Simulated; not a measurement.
# KCl: stiffness from a series of strains

```xyz
2
Lattice="0.0000 3.1561 3.1561 3.1561 0.0000 3.1561 3.1561 3.1561 0.0000" Properties=species:S:1:pos:R:3 pbc="T T T"
K     0.0000    0.0000    0.0000
Cl    3.1561    3.1561    3.1561
```

Atoms are numbered in the order listed.

The cell is a measured one (Crystallography Open Database entry 9003114); the temperature and pressure of the measurement aren't taken into account, and nothing was relaxed.

Method: DFT, PBEsol, all-electron LAPW, scalar-relativistic.

Sampling and basis: a Γ-centred 7×7×7 k mesh, Fermi–Dirac smearing of 0.03 eV, basis error target 0.5 meV/atom, no spin polarisation.

The strain is applied along the Cartesian axes of the cell as listed (γ is the engineering shear, twice εxy = εyz = εzx). Fractional coordinates are held (clamped ions).

σ is the change of stress from the unstrained cell, whose pressure is -0.56 GPa (positive in compression); in σ tension is positive, so slopes are stress–strain coefficients at that pressure.

Only quantities that a quadratic follows smoothly over the whole series are listed; rougher ones are left out.

```
      γ  σxy (GPa)
-0.0200      -0.13
 0.0000       0.00
 0.0100       0.07
 0.0200       0.14
```

Question: Fit the series and read off the stiffness at zero strain.

Answer: Least-squares fits y = p0 + p1 x + p2 x² to the rows give σxy (GPa): p1 = 6.76, p2 = 11. So C44 (clamped ions) = 7 GPa.

Question: One run, at γ = -0.0100, is withheld. Predict its row.

Answer: The fits give -0.07; the run gave -0.06.

Time and hardware: 5 timed runs behind this (inputs of 2 atoms) took 4 to 6.7 s of wall time each (median 6.3 s), on one thread of Arm Neoverse V2 or Intel Xeon 6975P-C (Granite Rapids). Launch command: `dft run input.yaml --threads 1 --pin off --max-ram 3072MiB --backend cpu --events-out ev --progress --plain --runs-dir out`. The hosts were shared, so the times are rough. The program was a development build.
